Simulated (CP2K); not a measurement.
Here is a CP2K 2026.2 calculation.

Contents of tic_bands.inp:

```
&GLOBAL
  PROJECT tic_bands
  RUN_TYPE ENERGY_FORCE
  PRINT_LEVEL LOW
&END GLOBAL
&FORCE_EVAL
  METHOD QS
  STRESS_TENSOR ANALYTICAL
  &DFT
    BASIS_SET_FILE_NAME BASIS_MOLOPT_UZH
    POTENTIAL_FILE_NAME POTENTIAL_UZH
    &MGRID
      CUTOFF 675
      REL_CUTOFF 60
      NGRIDS 5
    &END MGRID
    &QS
      METHOD GPW
      EPS_DEFAULT 1.0E-9
    &END QS
    &KPOINTS
      SCHEME MONKHORST-PACK 11 11 11
      GAMMA_CENTERED T
      SYMMETRY T
      SYMMETRY_BACKEND SPGLIB
    &END KPOINTS
    &SCF
      SCF_GUESS ATOMIC
      EPS_SCF 1.0E-6
      MAX_SCF 100
      ADDED_MOS 13
      CHOLESKY OFF
      EPS_EIGVAL 1.0E-7
      &DIAGONALIZATION ON
        ALGORITHM STANDARD
      &END DIAGONALIZATION
      &MIXING ON
        METHOD BROYDEN_MIXING
        ALPHA 0.4
        BETA 1.5
        NBUFFER 8
      &END MIXING
      &SMEAR ON
        METHOD FERMI_DIRAC
        ELECTRONIC_TEMPERATURE 116.05
      &END SMEAR
    &END SCF
    &XC
      &XC_FUNCTIONAL
        &MGGA_X_R2SCAN
        &END MGGA_X_R2SCAN
        &MGGA_C_R2SCAN
        &END MGGA_C_R2SCAN
      &END XC_FUNCTIONAL
    &END XC
    &PRINT
      &KPOINTS ON
      &END KPOINTS
      &MULLIKEN ON
      &END MULLIKEN
      &MO ON
        ENERGIES T
        OCCUPATION_NUMBERS T
        &EACH
          QS_SCF 0
        &END EACH
        ADD_LAST NUMERIC
      &END MO
      &BAND_STRUCTURE
        FILE_NAME bands.bs
        ADDED_MOS 2
        &KPOINT_SET
          UNITS B_VECTOR
          NPOINTS 10
          SPECIAL_POINT GAMMA 0.00000000 0.00000000 0.00000000
          SPECIAL_POINT X 0.50000000 0.00000000 0.50000000
          SPECIAL_POINT W 0.50000000 0.25000000 0.75000000
          SPECIAL_POINT K 0.37500000 0.37500000 0.75000000
          SPECIAL_POINT GAMMA 0.00000000 0.00000000 0.00000000
          SPECIAL_POINT L 0.50000000 0.50000000 0.50000000
          SPECIAL_POINT U 0.62500000 0.25000000 0.62500000
          SPECIAL_POINT W 0.50000000 0.25000000 0.75000000
          SPECIAL_POINT L 0.50000000 0.50000000 0.50000000
          SPECIAL_POINT K 0.37500000 0.37500000 0.75000000
        &END KPOINT_SET
        &KPOINT_SET
          UNITS B_VECTOR
          NPOINTS 10
          SPECIAL_POINT U 0.62500000 0.25000000 0.62500000
          SPECIAL_POINT X 0.50000000 0.00000000 0.50000000
        &END KPOINT_SET
      &END BAND_STRUCTURE
    &END PRINT
  &END DFT
  &SUBSYS
    &CELL
      ABC 3.0627889610 3.0627889610 3.0627889610
      ALPHA_BETA_GAMMA 59.9999999997 60.0000000005 60.0000000004
      PERIODIC XYZ
    &END CELL
    &COORD
      SCALED
      Ti  0.0000000000 0.0000000000 0.0000000000
      C   0.5000000000 0.5000000000 0.5000000000
    &END COORD
    &KIND Ti
      BASIS_SET TZVP-MOLOPT-SCAN-GTH-q12
      POTENTIAL GTH-SCAN-q12
    &END KIND
    &KIND C
      BASIS_SET TZVP-MOLOPT-SCAN-GTH-q4
      POTENTIAL GTH-SCAN-q4
    &END KIND
    &PRINT
      &ATOMIC_COORDINATES ON
      &END ATOMIC_COORDINATES
      &CELL ON
      &END CELL
      &SYMMETRY ON
      &END SYMMETRY
    &END PRINT
  &END SUBSYS
  &PRINT
    &FORCES ON
    &END FORCES
    &STRESS_TENSOR ON
    &END STRESS_TENSOR
  &END PRINT
&END FORCE_EVAL
```

Potentials or basis: POTENTIAL_UZH Ti GTH-SCAN-q12, C GTH-SCAN-q4; TZVP-MOLOPT-SCAN-GTH basis.

Launch:

```bash
$ OMP_NUM_THREADS=1 cp2k.psmp -i tic_bands.inp -o tic_bands.out
```

Q: Predict the pressure.

A: 0.4 GPa.

Q: Predict the Mulliken charges.

A: Ti +2.24; C -2.24 e.

Q: Estimate the band gap on the k mesh.

A: None (metal or under the smearing width).

Levels at the corners of the path, in eV from the Fermi level:
```
point  band 4  band 5  band 6  band 7  band 8  band 9  band 10  band 11  band 12  band 13
    Γ  -34.11  -13.35    0.74    0.74    0.74    1.55     1.55     1.55     1.60     1.60
    X  -34.28  -11.06   -3.75   -1.64   -0.23   -0.23     2.62     3.64     3.64     5.84
    W  -34.29  -10.44   -3.40   -3.40   -3.05    2.88     2.88     3.65     5.11     5.28
    K  -34.23  -10.51   -3.74   -3.64   -2.03    1.49     3.26     3.95     5.51     5.56
    Γ  -34.11  -13.35    0.74    0.74    0.74    1.55     1.55     1.55     1.60     1.60
    L  -34.15   -9.79   -6.22   -3.25   -3.25    3.02     3.02     4.26     8.40     8.40
    U  -34.23  -10.51   -3.74   -3.64   -2.03    1.49     3.26     3.95     5.51     5.56
    W  -34.29  -10.44   -3.40   -3.40   -3.05    2.88     2.88     3.65     5.11     5.28
    L  -34.15   -9.79   -6.22   -3.25   -3.25    3.02     3.02     4.26     8.40     8.40
    K  -34.23  -10.51   -3.74   -3.64   -2.03    1.49     3.26     3.95     5.51     5.56
    U  -34.23  -10.51   -3.74   -3.64   -2.03    1.49     3.26     3.95     5.51     5.56
    X  -34.28  -11.06   -3.75   -1.64   -0.23   -0.23     2.62     3.64     3.64     5.84
```

Caveat: the basis of atomic orbitals isn't converged, which shifts pressures, moduli and gaps.

The r2SCAN band structure behind this (2 atoms in its input) took 4 min of wall time on one thread of Arm Neoverse V2. The host was shared, so the time is rough.
